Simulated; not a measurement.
Computed with DFT PBE+D3(BJ), scalar-relativistic, plane waves, PAW. All cells share a 420 eV cutoff and Γ-centred k meshes spaced at most about 0.3 Å⁻¹ (2π included). No spin polarisation.

These are static total energies at zero pressure.

**Question.** Which of these relaxed structures of AlP is the lowest in energy?
A.

```
Al P
1.0
     3.72281    0.00000    0.00000
    -1.86141    3.22405    0.00000
     0.00000    0.00000   12.35111
Al P
4 4
Cartesian
  0.0000 2.1494 0.8653
  0.0000 2.1494 3.7835
  1.8614 1.0747 9.9590
  1.8614 1.0747 7.0409
  1.8614 1.0747 12.2819
  0.0000 0.0000 2.7433
  0.0000 0.0000 8.9189
  0.0000 2.1494 6.1063
```

B.

```
Al P
1.0
     3.84785    0.00000    0.00000
    -1.92393    3.33234    0.00000
     0.00000    0.00000    6.32097
Al P
2 2
Direct
  0.33333 0.66667 0.00019
  0.66667 0.33333 0.50019
  0.33333 0.66667 0.37481
  0.66667 0.33333 0.87481
```

**Answer.** B. The other, A, lies 183 meV/atom higher. Forms: B wurtzite type, P6_3mc; A P6_3mc. Counting P atoms around Al (those within 1.25 times the shortest such distance or 1.15 times the sum of covalent radii, 1.27 where that leaves under three; a plus sign parts nearer from farther groups; a slash parts the counts of unlike sites): B has Al 4; A has Al 4/3+3. Origin: A, invented; B, reached from a Materials Project cell. The lowest form computed isn't among them: it has the zinc blende type, space group F-43m (No. 216), 20.3 Å³/atom, is reached from a cell as deposited in COD and lies 4 meV/atom below the best shown.

Cells relaxed within their symmetry can be saddle points. Some structure types and database cells were kept out of the candidates from the start, so a known form may be missing.
